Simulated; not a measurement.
# MgBr2: a single-point run

The task is a single-point run on MgBr2. The structure is shown as the input types it.

The COD entry's cell or inner coordinates are ideal or old and differ from later refinements, so a difference from it is no clean test against experiment.

Program: an electronic-structure code. Level of theory: density functional or hybrid calculation with the settings of its input, plane waves (as first typed). These are calculated values, not measurements.

3 further runs of the same task are left out: 1 for a known fault of the program, 2 that didn't finish.

**Experimental background.**

All values here come from reference works and suit coarse checks rather than fine tests. The solid has a standard molar entropy of 117.2 J/(mol K) [5]. It melts at 984 K with an enthalpy of fusion of 39.3 kJ/mol [4].

The standard enthalpy of formation from the elements is given as −518.6 ± 4.2 kJ/mol [6]; other compilations give about −524 kJ/mol. An older value for the CdI₂-type solid is −123.7 kcal/mol [7], within about 1 kJ/mol of the first. The standard state of bromine is the liquid, so a calculation that starts from free Br₂ molecules gives a more negative result, by roughly 30 kJ/mol.

The lattice energy, taken to gaseous ions and not to neutral atoms, is 2451 kJ/mol from a Born–Fajans–Haber cycle [1].

Two other thermochemical cycles give 571 kcal/mol [2] and, at 0 K, 572 kcal/mol [3], about 60 kJ/mol lower. The first of these is an old value, and newer data give a somewhat higher one; the second, being nearly equal, is open to the same doubt.

The density of 3.72 g/cm³ [8] is also doubtful as a measure of cell volume, since the accepted lattice parameters imply about 3.9 g/cm³.

Sources

[1] a printed reference work, on lattice energies and chemical hardness of ionic crystals
[2] a printed reference work, on lattice energies of ionic metal halides
[3] a printed reference work, on lattice energies and ionic character of metal halides
[4] a printed reference work, on enthalpies of fusion of inorganic substances
[5] a printed reference work, on thermodynamic and physical properties of inorganic compounds
[6] a printed reference work, on thermodynamic data and electrode potentials of magnesium compounds
[7] a printed reference work, on structure and formation heats of inorganic solids
[8] a printed reference work, on physical properties of inorganic compounds

This is context; the session makes no direct comparison.

## 1. The structure to begin with

Symmetry: P-3m1, No. 164, trigonal system. Conventional cell: a = 3.827 Å, b = 3.827 Å, c = 6.270 Å, α = 90.00°, β = 90.00°, γ = 120.00°. Mg (site symmetry -3m) has 6 Br at 2.67 Å as nearest neighbours. Around Br (site symmetry 3m) lie 3 Mg at 2.67 Å.

Structure file:

```cif
data_structure
_symmetry_space_group_name_H-M 'P 1'
_symmetry_Int_Tables_number 1
_cell_length_a 3.8272
_cell_length_b 3.8272
_cell_length_c 6.2705
_cell_angle_alpha 90.000
_cell_angle_beta 90.000
_cell_angle_gamma 120.000
_cell_volume 79.54
loop_
_atom_site_label
_atom_site_type_symbol
_atom_site_fract_x
_atom_site_fract_y
_atom_site_fract_z
_atom_site_occupancy
Mg1 Mg 0.00000 0.00000 0.00000 1
Br1 Br 0.33333 0.66667 0.23920 1
Br2 Br 0.66667 0.33333 0.76080 1
```

## 2. The calculation

File input.yaml:

```yaml
crystal:
  lattice:
    - [3.8272282002, 0.0, 0.0]
    - [-1.9136141001, 3.3144768474, 0.0]
    - [0.0, 0.0, 6.2704687788]
  atoms:
    - { symbol: Mg, position: [0.0, 0.0, 0.0] }
    - { symbol: Br, position: [0.3333333333, 0.6666666667, 0.2391986171] }
    - { symbol: Br, position: [0.6666666667, 0.3333333333, 0.7608013829] }
kpoints:
  mp_grid: { grid: [6, 6, 2] }
hamiltonian:
  xc: hse06
scf:
  occupations: { method: fixed }
  n_extra_bands: 4
  max_iter: 78
output:
  forces: true
  stress: true
  eigenvalues: true
basis:
  ecutrho_ratio: 2
```

The run is started by

```
> dft run input.yaml --threads 4 --pin off --max-ram 3686MiB --backend cpu --events-out ev --progress --plain --runs-dir out
```

**Question.** How will this run end, and is anything wrong with its input?

The run converged and reported no error, with warnings (cutoff below recommended, stress exchange threshold loose, stress scf threshold loose). Its log warns: «basis.ecutrho_ratio = 2 (ecutrho = 840 eV) is below the records' recommended 1680 eV»

Look at the input: basis.ecutrho_ratio is 2. The density grid can't hold the products of the orbitals.

To check: delete basis.ecutrho_ratio (the default then holds).

Of two timed runs behind this (inputs of 3 atoms), the shorter took 7.5 s of wall time and the longer 7.7 s, on 4 threads (processor not recorded). Of these: HSE06 single point, 7.7 s. The program was a development build.
